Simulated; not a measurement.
**Structures of CaIr$_{2}$: which is lowest?**

Plane-wave DFT with scalar-relativistic PAW potentials, cutoff 420 eV, Γ-centred meshes chosen by cell and gap, Gaussian smearing with energies taken to zero width. Every cell was relaxed (cell and atoms) in a run of its own, within the symmetry of its start. Functional: PBE.

Relaxed structures (starts from databases or built by putting these elements on another compound's sites):
A. Fd-3m, 6 atoms in the computed cell, a = 7.578 Å; sites (symmetry × multiplicity) Ca -43m × 8, Ir .-3m × 16; start: database
B. I4_1/amd, 6 atoms in the computed cell, a = 4.207 Å, c = 14.653 Å; sites (symmetry × multiplicity) Ca -4m2 × 4, Ir 2mm. × 8; start: built

Task: Rank them by energy. Could pressure change the order?

Result:
| structure | group | E − E(lowest) (meV/atom) | V (Å³/atom) | gap on mesh (eV) |
| --- | --- | --- | --- | --- |
| A | Fd-3m | 0.0 | 18.13 | 0.00 |
| B | I4_1/amd | 240 | 21.62 | 0.00 |

A is lowest, 240 meV/atom under B. The lowest is also the densest of these, so pressure wouldn't bring one of the others in at first order. Other structures may lie lower than all of these, and vibrations aren't counted.

Spin-orbit coupling is left out, which matters for the bands of heavy elements.

Of two timed runs behind this (PBE cell relaxation; inputs of 6 atoms), the shorter took 13 s of wall time and the longer 3.6 min, on 1 to 2 threads of Intel Xeon 6975P-C (Granite Rapids) or Intel Xeon at 2.8 GHz (Skylake/Cascade Lake). The hosts were shared, and the program was a development build.
